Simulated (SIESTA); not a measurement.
The system is TiNCl.

```xyz
6
Lattice="3.2580 0.0000 0.0000 0.0000 3.9370 0.0000 0.0000 0.0000 7.8030" Properties=species:S:1:pos:R:3 pbc="T T T"
Ti    1.6290    0.0000    7.0227
Ti    0.0000    1.9685    0.7803
Cl    0.0000    0.0000    5.2280
Cl    1.6290    1.9685    2.5750
N     0.0000    0.0000    0.3901
N     1.6290    1.9685    7.4128
```

Base run:

| Item | Value |
| --- | --- |
| Program | SIESTA 5.4.2 |
| Functional | LDA |
| Potentials or basis | PseudoDojo 0.4 standard (LDA files) |
| Basis | DZP (energy shift 0.003 Ry; two zetas on semicore shells) |
| Grid cutoff | 800 Ry |
| Energy shift | 0.003 Ry |
| k mesh | 8 × 7 × 4 |
| Occupations | fermi-dirac, width 0.05 eV |
| Spin | no spin polarisation |

Its results: band gap on the k mesh 0.48 eV, direct; pressure -3.3 GPa; largest force 0.572 eV/Å.

**Question.** The run is repeated on the same cell with these changes: functional from LDA to PBEsol; potentials or basis from PseudoDojo 0.4 standard (LDA files) to PseudoDojo 0.4 standard (PBEsol files). What comes out?

**Answer.** Band gap on the k mesh 0.51 eV, direct; pressure 0.1 GPa; largest force 0.443 eV/Å.

Caveats: the basis of atomic orbitals isn't converged, which shifts pressures, moduli and gaps.

Wall-clock times with 6 atoms in the input: LDA band structure, 1.9 min; PBEsol band structure, 2 min. They ran on one thread of Arm Neoverse V1. Launch command of the longer: `siesta TiNCl.fdf > TiNCl.out 2>&1`. This isn't a like-for-like benchmark. The hosts were shared, so the times are rough.
